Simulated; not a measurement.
Space group I4/mmm (No. 139). a = 3.801 Å, b = 3.801 Å, c = 8.822 Å, α = 90.00°, β = 90.00°, γ = 90.00°
```json
{"atom": "Ti", "site": "2a", "symmetry": "4/mmm", "x": "0.0000", "y": "0.0000", "z": "0.0000"}
{"atom": "Ga", "site": "2b", "symmetry": "4/mmm", "x": "0.5000", "y": "0.5000", "z": "0.0000"}
{"atom": "Ga", "site": "4d", "symmetry": "-4m2", "x": "0.0000", "y": "0.5000", "z": "0.2500"}
```

Equation of state of this TiGa3 structure (not necessarily the ground state), with shape and atoms relaxed at each volume where symmetry leaves them free. It has no gap at any of these volumes. The calculation used DFT PBE, scalar-relativistic, plane waves, PAW.

Cutoff 420 eV; k points 16×16×16 on the computed 4-atom cell (Γ-centred); Gaussian smearing, width 0.10 eV; no spin polarisation.

```
V (Å³/atom) E − E(largest V) (meV/atom) P (GPa)
     14.023                        48.83    17.01
     14.501                         6.36    11.62
     14.980                       -21.32     7.07
     15.458                       -36.51     3.23
     15.936                       -41.18     0.00
     16.414                       -36.95    -2.73
     16.892                       -25.23    -5.03
     17.529                         0.00    -7.53
```

**Question.** Fit a third-order Birch–Murnaghan equation to E(V).

**Answer.** V0 = 15.93 Å³/atom, B0 = 99 GPa, B0' = 4.7.

Cost: 8 runs of about 18 core-minutes in all, on Arm Neoverse V1 (shared hosts).